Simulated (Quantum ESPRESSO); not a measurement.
# MoSe2 (P6_3/mmc) in Quantum ESPRESSO: reference runs

How does MoSe2 come out in PBE? The cell is run as given and disturbed.

All numbers are computed with Quantum ESPRESSO 7.5; they aren't measurements. Logs are shortened: lines on timing, memory, paths and dates and some standing lists are left out, and cuts for length are marked.

## 1. The structure

It takes space group P6_3/mmc (No. 194, hexagonal). Conventional cell: a = 3.288 Å, b = 3.288 Å, c = 12.900 Å, α = 90.00°, β = 90.00°, γ = 120.00°. Mo (site symmetry -6m2) is surrounded by 6 Se at 2.49 Å. Se (site symmetry 3m) is surrounded by 3 Mo at 2.49 Å.

## 2. Single point, PBE

Input file pw.in:

```
&CONTROL
  calculation = 'scf'
  prefix = 'pwscf'
  outdir = './tmp'
  pseudo_dir = './pseudo'
  tprnfor = .true.
  tstress = .true.
  disk_io = 'nowf'
/
&SYSTEM
  ibrav = 0
  nat = 6
  ntyp = 2
  ecutwfc = 60
  ecutrho = 440
  nbnd = 36
  occupations = 'smearing'
  smearing = 'fd'
  degauss = 0.00367493
/
&ELECTRONS
  conv_thr = 1.2d-09
  electron_maxstep = 120
  mixing_beta = 0.5
/
ATOMIC_SPECIES
Mo    95.9500 Mo_ONCV_PBE-1.0.oncvpsp.upf
Se    78.9710 Se_pbe_v1.uspp.F.UPF
CELL_PARAMETERS angstrom
   3.2880000000    0.0000000000    0.0000000000
  -1.6440000000    2.8474915276    0.0000000000
   0.0000000000    0.0000000000   12.9000000000
ATOMIC_POSITIONS crystal
Mo     0.6666666667    0.3333333333    0.7500000000
Mo     0.3333333333    0.6666666667    0.2500000000
Se     0.6666666667    0.3333333333    0.3750000000
Se     0.3333333333    0.6666666667    0.8750000000
Se     0.6666666667    0.3333333333    0.1250000000
Se     0.3333333333    0.6666666667    0.6250000000
K_POINTS automatic
9 9 2 0 0 0
```

Potentials or basis: SSSP 1.3 efficiency PBE.

Run with:

```sh
$ OMP_NUM_THREADS=1 pw.x -in pw.in > pw.out
```

pw.out:

```text
This program is part of the open-source Quantum ESPRESSO suite
     for quantum simulation of materials; please cite
         "P. Giannozzi et al., J. Phys.:Condens. Matter 21 395502 (2009);
         "P. Giannozzi et al., J. Phys.:Condens. Matter 29 465901 (2017);
         "P. Giannozzi et al., J. Chem. Phys. 152 154105 (2020);
     in publications or presentations arising from this work. More details at

     Message from routine setup:
     using ibrav=0 with symmetry is DISCOURAGED, use correct ibrav instead

     G-vector sticks info
     --------------------
     sticks:   dense  smooth     PW     G-vecs:    dense   smooth      PW
     Sum        1159     649    199               126925    51325    8303

     Using Slab Decomposition

     bravais-lattice index     =            0
     lattice parameter (alat)  =       6.2134  a.u.
     unit-cell volume          =     815.0431 (a.u.)^3
     number of atoms/cell      =            6
     number of atomic types    =            2
     number of electrons       =        52.00
     number of Kohn-Sham states=           36
     kinetic-energy cutoff     =      60.0000  Ry
     charge density cutoff     =     440.0000  Ry
     scf convergence threshold =      1.2E-09
     mixing beta               =       0.5000
     number of iterations used =            8  plain     mixing
     Exchange-correlation= SLA  PW   PBE  PBE
                           (   1   4   3   4   0   0   0)

     celldm(1)=   6.213419  celldm(2)=   0.000000  celldm(3)=   0.000000
     celldm(4)=   0.000000  celldm(5)=   0.000000  celldm(6)=   0.000000

     crystal axes: (cart. coord. in units of alat)
               a(1) = (   1.000000   0.000000   0.000000 )
               a(2) = (  -0.500000   0.866025   0.000000 )
               a(3) = (   0.000000   0.000000   3.923358 )

     reciprocal axes: (cart. coord. in units 2 pi/alat)
               b(1) = (  1.000000  0.577350 -0.000000 )
               b(2) = (  0.000000  1.154701  0.000000 )
               b(3) = (  0.000000 -0.000000  0.254884 )

     PseudoPot. # 1 for Mo read from file:
     Mo_ONCV_PBE-1.0.oncvpsp.upf
     Pseudo is Norm-conserving, Zval = 14.0
     Generated using ONCVPSP code by D. R. Hamann
     Using radial grid of 1526 points,  6 beta functions with:
                l(1) =   0
                l(2) =   0
                l(3) =   1
                l(4) =   1
                l(5) =   2
                l(6) =   2

     PseudoPot. # 2 for Se read from file:
     Se_pbe_v1.uspp.F.UPF
     Pseudo is Ultrasoft + core correction, Zval =  6.0
     Generated by new atomic code, or converted to UPF format
     Using radial grid of  877 points,  6 beta functions with:
                l(1) =   0
                l(2) =   0
                l(3) =   1
                l(4) =   1
                l(5) =   2
                l(6) =   2
     Q(r) pseudized with  8 coefficients,  rinner =    1.300   1.300   1.300
                                                       1.300   1.300

     atomic species   valence    mass     pseudopotential
     Mo               14.00    95.95000     Mo( 1.00)
     Se                6.00    78.97100     Se( 1.00)

     24 Sym. Ops., with inversion, found (12 have fractional translation)

   Cartesian axes

     site n.     atom                  positions (alat units)
         1        Mo     tau(   1) = (   0.5000000   0.2886751   2.9425182  )
         2        Mo     tau(   2) = (  -0.0000000   0.5773503   0.9808394  )
         3        Se     tau(   3) = (   0.5000000   0.2886751   1.4712591  )
         4        Se     tau(   4) = (  -0.0000000   0.5773503   3.4329380  )
         5        Se     tau(   5) = (   0.5000000   0.2886751   0.4904197  )
         6        Se     tau(   6) = (  -0.0000000   0.5773503   2.4520985  )

     number of k points=    24  Fermi-Dirac smearing, width (Ry)=  0.0037
                       cart. coord. in units 2pi/alat
        k(    1) = (   0.0000000   0.0000000   0.0000000), wk =   0.0123457
        k(    2) = (   0.0000000   0.0000000  -0.1274419), wk =   0.0123457
        k(    3) = (   0.0000000   0.1283001   0.0000000), wk =   0.0740741
        k(    4) = (   0.0000000   0.1283001  -0.1274419), wk =   0.0740741
        k(    5) = (   0.0000000   0.2566001   0.0000000), wk =   0.0740741
        k(    6) = (   0.0000000   0.2566001  -0.1274419), wk =   0.0740741
[... 16 lines left out ...]
        k(   23) = (   0.3333333   0.5773503   0.0000000), wk =   0.0246914
        k(   24) = (   0.3333333   0.5773503  -0.1274419), wk =   0.0246914

     Dense  grid:   126925 G-vectors     FFT dimensions: (  45,  45, 180)

     Smooth grid:    51325 G-vectors     FFT dimensions: (  32,  32, 128)

     Initial potential from superposition of free atoms

     starting charge      51.9977, renormalised to      52.0000
     Starting wfcs are   36 randomized atomic wfcs

     Self-consistent Calculation

     iteration #  1     ecut=    60.00 Ry     beta= 0.50
     Davidson diagonalization with overlap
     ethr =  1.00E-02,  avg # of iterations =  3.4

     Threshold (ethr) on eigenvalues was too large:
     Diagonalizing with lowered threshold

     Davidson diagonalization with overlap
     ethr =  7.58E-04,  avg # of iterations =  1.0

     total energy              =    -448.80068525 Ry
     estimated scf accuracy    <       0.41248470 Ry

     iteration #  2     ecut=    60.00 Ry     beta= 0.50
     Davidson diagonalization with overlap
     ethr =  7.93E-04,  avg # of iterations =  2.7

     total energy              =    -448.78792199 Ry
     estimated scf accuracy    <       1.49463263 Ry

     iteration #  3     ecut=    60.00 Ry     beta= 0.50
     Davidson diagonalization with overlap
     ethr =  7.93E-04,  avg # of iterations =  2.2

     total energy              =    -448.98385881 Ry
     estimated scf accuracy    <       0.01022300 Ry

     iteration #  4     ecut=    60.00 Ry     beta= 0.50
     Davidson diagonalization with overlap
     ethr =  1.97E-05,  avg # of iterations =  3.4

     total energy              =    -448.98467356 Ry
     estimated scf accuracy    <       0.00085440 Ry

     iteration #  5     ecut=    60.00 Ry     beta= 0.50
     Davidson diagonalization with overlap
     ethr =  1.64E-06,  avg # of iterations =  4.4

     total energy              =    -448.98482872 Ry
     estimated scf accuracy    <       0.00003273 Ry

     iteration #  6     ecut=    60.00 Ry     beta= 0.50
     Davidson diagonalization with overlap
     ethr =  6.29E-08,  avg # of iterations =  6.0

     total energy              =    -448.98487522 Ry
     estimated scf accuracy    <       0.00000251 Ry

     iteration #  7     ecut=    60.00 Ry     beta= 0.50
     Davidson diagonalization with overlap
     ethr =  4.82E-09,  avg # of iterations =  3.5

     total energy              =    -448.98487601 Ry
     estimated scf accuracy    <       0.00000144 Ry

     iteration #  8     ecut=    60.00 Ry     beta= 0.50
     Davidson diagonalization with overlap
     ethr =  2.76E-09,  avg # of iterations =  2.0

     total energy              =    -448.98487627 Ry
     estimated scf accuracy    <       0.00000003 Ry

     iteration #  9     ecut=    60.00 Ry     beta= 0.50
     Davidson diagonalization with overlap
     ethr =  6.38E-11,  avg # of iterations =  5.7

     End of self-consistent calculation

          k = 0.0000 0.0000 0.0000 (  6427 PWs)   bands (ev):

   -50.5540 -50.5540 -24.7340 -24.7340 -24.5651 -24.5651 -24.5651 -24.5651
    -4.3516  -4.1199  -3.2397  -2.8691   4.0701   5.0847   7.4290   7.7906
     7.7906   7.8031   7.8031   8.8625   8.8625   8.9011   8.9011   9.6529
     9.8645  10.7384  13.1518  13.1518  13.2030  13.2030  13.4342  13.4342
    13.6091  13.6091  15.9333  16.3333

          k = 0.0000 0.0000-0.1274 (  6480 PWs)   bands (ev):

   -50.5540 -50.5540 -24.7340 -24.7340 -24.5651 -24.5651 -24.5651 -24.5651
    -4.2520  -4.2520  -3.0399  -3.0399   4.4934   4.4934   7.7968   7.7968
     7.7968   7.7968   8.3754   8.3754   8.8818   8.8818   8.8818   8.8818
    10.5430  10.5430  13.1693  13.1693  13.1693  13.1693  13.5294  13.5294
    13.5294  13.5294  16.1652  16.1652

          k = 0.0000 0.1283 0.0000 (  6415 PWs)   bands (ev):

   -50.5510 -50.5510 -24.7269 -24.7269 -24.5983 -24.5983 -24.5726 -24.5726
    -4.1778  -3.9492  -3.1453  -2.7922   4.2738   5.2816   7.1433   7.3721
     7.4018   7.9625   7.9842   8.2492   8.5862   8.6333   8.9807   9.6626
    10.0456  10.4270  12.7862  12.8450  12.8889  13.1121  13.1488  13.3614
    13.3896  13.5046  16.8270  17.1671

          k = 0.0000 0.1283-0.1274 (  6428 PWs)   bands (ev):

   -50.5510 -50.5510 -24.7269 -24.7269 -24.5983 -24.5983 -24.5726 -24.5726
    -4.0802  -4.0802  -2.9535  -2.9535   4.6850   4.6850   7.3841   7.3841
     7.8592   7.8592   7.9730   7.9730   8.6101   8.6101   9.1301   9.1301
    10.3417  10.3417  12.7971  12.7971  13.0398  13.0398  13.2249  13.2249
    13.4771  13.4771  17.0240  17.0240

          k = 0.0000 0.2566 0.0000 (  6389 PWs)   bands (ev):

   -50.5435 -50.5435 -24.7088 -24.7088 -24.6815 -24.6815 -24.5916 -24.5916
    -3.6992  -3.4843  -2.8855  -2.5845   4.7492   5.6469   6.4879   6.5402
     6.6450   7.2154   8.0185   8.0796   8.4173   8.4671   8.7586   9.4834
     9.5814   9.6371  12.0055  12.6043  12.6088  12.8046  12.8298  13.2566
    13.8390  14.0763  17.7193  18.2923

          k = 0.0000 0.2566-0.1274 (  6422 PWs)   bands (ev):

   -50.5435 -50.5435 -24.7088 -24.7088 -24.6815 -24.6815 -24.5916 -24.5916
    -3.6092  -3.6092  -2.7182  -2.7182   5.0983   5.0983   6.5156   6.5156
     7.0603   7.0603   8.0470   8.0470   8.4443   8.4443   9.0176   9.0176
     9.6496   9.6496  12.2980  12.2980  12.7063  12.7063  13.0682  13.0682
    13.9685  13.9685  17.9937  17.9937
[... 115 lines left out ...]
   -50.5269 -50.5269 -24.8021 -24.8021 -24.6934 -24.6934 -24.6688 -24.6688
    -2.3235  -2.2472  -2.1225  -2.0434   4.8964   5.0749   5.0879   5.1943
     6.2257   6.6183   6.7986   7.0608   7.2409   7.3826   8.2650   8.6268
     9.8093   9.9678  11.8849  12.0499  12.7313  12.8316  13.1401  13.6034
    14.2741  15.0503  16.4414  16.9412

          k = 0.2222 0.5132-0.1274 (  6388 PWs)   bands (ev):

   -50.5269 -50.5269 -24.8021 -24.8021 -24.6934 -24.6934 -24.6688 -24.6688
    -2.2925  -2.2925  -2.0758  -2.0758   4.9796   4.9796   5.1488   5.1488
     6.3122   6.3122   7.0258   7.0258   7.3721   7.3721   8.3808   8.3808
     9.8889   9.8889  11.9763  11.9763  12.8554  12.8554  13.2677  13.2677
    14.5981  14.5981  16.9137  16.9137

          k = 0.3333 0.5774 0.0000 (  6366 PWs)   bands (ev):

   -50.5254 -50.5254 -24.7772 -24.7772 -24.7385 -24.7385 -24.6653 -24.6653
    -2.1509  -2.1509  -2.0072  -2.0072   4.8401   5.0064   5.4826   5.4826
     5.9358   6.1871   6.7014   6.7014   7.0792   7.0792   8.2721   8.2721
    10.0701  10.2433  11.6259  11.6259  12.4941  13.4060  13.4060  13.4999
    14.8064  14.8064  16.0775  17.4068

          k = 0.3333 0.5774-0.1274 (  6378 PWs)   bands (ev):

   -50.5254 -50.5254 -24.7772 -24.7772 -24.7385 -24.7385 -24.6653 -24.6653
    -2.1509  -2.1509  -2.0073  -2.0073   4.9148   4.9148   5.5118   5.5118
     6.0695   6.0695   6.4826   6.4826   7.3991   7.3991   8.1302   8.1302
    10.1466  10.1466  11.6277  11.6277  12.9423  12.9423  13.4511  13.4511
    14.7177  14.7177  16.9160  16.9160

     the Fermi energy is    11.1210 ev

!    total energy              =    -448.98487632 Ry
     estimated scf accuracy    <          8.1E-10 Ry
     smearing contrib. (-TS)   =      -0.00000047 Ry
     internal energy E=F+TS    =    -448.98487585 Ry

     The total energy is F=E-TS. E is the sum of the following terms:
     one-electron contribution =    -186.47706383 Ry
     hartree contribution      =     114.90366044 Ry
     xc contribution           =    -150.48113751 Ry
     ewald contribution        =    -226.93033495 Ry

     convergence has been achieved in   9 iterations

     Forces acting on atoms (cartesian axes, Ry/au):

     atom    1 type  1   force =     0.00000000   -0.00000000   -0.00000000
     atom    2 type  1   force =    -0.00000000    0.00000000    0.00000000
     atom    3 type  2   force =    -0.00000000   -0.00000000    0.04294677
     atom    4 type  2   force =    -0.00000000   -0.00000000    0.04294677
     atom    5 type  2   force =     0.00000000    0.00000000   -0.04294677
     atom    6 type  2   force =     0.00000000   -0.00000000   -0.04294677

     Total force =     0.085894     Total SCF correction =     0.000055

     Computing stress (Cartesian axis) and pressure

          total   stress  (Ry/bohr**3)                   (kbar)     P=       79.41
   0.00041566   0.00000000   0.00000000           61.15        0.00        0.00
   0.00000000   0.00041566   0.00000000            0.00       61.15        0.00
   0.00000000   0.00000000   0.00078819            0.00        0.00      115.95

=------------------------------------------------------------------------------=
   JOB DONE.
=------------------------------------------------------------------------------=
```

It took 2 min on 1 thread of Arm Neoverse V1, shared host; peak memory 0.57 GiB.

What came out:

```yaml
Free_energy: -6108.7504 eV
Pressure: 7.9 GPa
Largest_force: 1.104 eV/Å
Band_gap_on_the_k_mesh: 0.89 eV, indirect (least direct gap 1.38 eV)
```

Forces in eV/Å, atoms in the order of the input:
```
Mo   0.000  0.000  0.000
Mo   0.000  0.000  0.000
Se   0.000  0.000  1.104
Se   0.000  0.000  1.104
Se   0.000  0.000 -1.104
Se   0.000  0.000 -1.104
```

Stress tensor (GPa, compression positive):
```
 6.11  0.00  0.00
 0.00  6.11  0.00
 0.00  0.00 11.59
```

Caveat: an odd mesh through Γ misses points on the zone boundary, where band edges often lie; the cell's inner coordinates are idealised or old, which leaves forces on the atoms; this functional lacks dispersion, which binds the layers, so the pressure and a relaxed spacing across them are unreliable.

## 3. Single point, PBE (atoms moved at random, drawn with an rms of 0.05 Å)

Changes to pw.in since step 2:

```diff
@@ -33,8 +33,8 @@
 ATOMIC_POSITIONS crystal
-Mo     0.6666666667    0.3333333333    0.7500000000
-Mo     0.3333333333    0.6666666667    0.2500000000
-Se     0.6666666667    0.3333333333    0.3750000000
-Se     0.3333333333    0.6666666667    0.8750000000
-Se     0.6666666667    0.3333333333    0.1250000000
-Se     0.3333333333    0.6666666667    0.6250000000
+Mo     0.6636910000    0.3284610000    0.7514360000
+Mo     0.3434680000    0.6765830000    0.2531170000
+Se     0.6570150000    0.3315330000    0.3750780000
+Se     0.3403160000    0.6608720000    0.8752650000
+Se     0.6558090000    0.3224240000    0.1262770000
+Se     0.3425750000    0.6621820000    0.6247360000
 K_POINTS automatic
```

Potentials or basis: SSSP 1.3 efficiency PBE.

Run with:

```sh
$ OMP_NUM_THREADS=1 pw.x -in pw.in > pw.out
```

pw.out:

```text
This program is part of the open-source Quantum ESPRESSO suite
     for quantum simulation of materials; please cite
[... 6 lines left out ...]
     --------------------
     sticks:   dense  smooth     PW     G-vecs:    dense   smooth      PW
     Sum        1159     649    199               126925    51325    8303

     Using Slab Decomposition

     bravais-lattice index     =            0
     lattice parameter (alat)  =       6.2134  a.u.
     unit-cell volume          =     815.0431 (a.u.)^3
     number of atoms/cell      =            6
     number of atomic types    =            2
     number of electrons       =        52.00
     number of Kohn-Sham states=           36
     kinetic-energy cutoff     =      60.0000  Ry
[... 905 lines left out ...]
    -2.3355  -2.2739  -2.0821  -2.0726   4.9337   4.9762   5.1152   5.1756
     6.3190   6.3541   7.0090   7.0433   7.3514   7.3934   8.3389   8.3668
     9.8741   9.8990  11.9675  11.9786  12.8667  12.8757  13.2584  13.2995
    14.5467  14.6294  16.9271  16.9727

     the Fermi energy is    11.1210 ev

!    total energy              =    -448.97866416 Ry
     estimated scf accuracy    <          8.3E-11 Ry
     smearing contrib. (-TS)   =      -0.00000057 Ry
     internal energy E=F+TS    =    -448.97866360 Ry

     The total energy is F=E-TS. E is the sum of the following terms:
     one-electron contribution =    -186.98085623 Ry
     hartree contribution      =     115.15585121 Ry
     xc contribution           =    -150.49135039 Ry
     ewald contribution        =    -226.66230819 Ry

     convergence has been achieved in  13 iterations

     Forces acting on atoms (cartesian axes, Ry/au):

     atom    1 type  1   force =     0.02821980   -0.00091048   -0.02126579
     atom    2 type  1   force =    -0.03109664   -0.03606765   -0.03734520
     atom    3 type  2   force =     0.01885640    0.01396472    0.06971212
     atom    4 type  2   force =    -0.01389866    0.00115235    0.05210247
     atom    5 type  2   force =     0.01249792    0.02193309   -0.03274014
     atom    6 type  2   force =    -0.01457882   -0.00007204   -0.03046346

     Total force =     0.126812     Total SCF correction =     0.000031

     Computing stress (Cartesian axis) and pressure

          total   stress  (Ry/bohr**3)                   (kbar)     P=       83.45
   0.00039813  -0.00006684   0.00002413           58.57       -9.83        3.55
  -0.00006684   0.00047312  -0.00002657           -9.83       69.60       -3.91
   0.00002413  -0.00002657   0.00083058            3.55       -3.91      122.18

=------------------------------------------------------------------------------=
   JOB DONE.
=------------------------------------------------------------------------------=
```

Wall time 8.3 min (1 thread of Arm Neoverse V1, shared host); peak memory 0.76 GiB.

What came out:

| Property | Result |
| --- | --- |
| Free energy | -6108.6659 eV |
| Pressure | 8.3 GPa |
| Largest force | 1.891 eV/Å |
| Band gap on the k mesh | 0.85 eV, indirect (least direct gap 1.35 eV) |

Forces in eV/Å, atoms in the order of the input:
```
Mo   0.726 -0.023 -0.547
Mo  -0.800 -0.927 -0.960
Se   0.485  0.359  1.792
Se  -0.357  0.030  1.340
Se   0.321  0.564 -0.842
Se  -0.375 -0.002 -0.783
```

Stress tensor (GPa, compression positive):
```
 5.86 -0.98  0.35
-0.98  6.96 -0.39
 0.35 -0.39 12.22
```

Caveat: an odd mesh through Γ misses points on the zone boundary, where band edges often lie; the cell's inner coordinates are idealised or old, which leaves forces on the atoms.
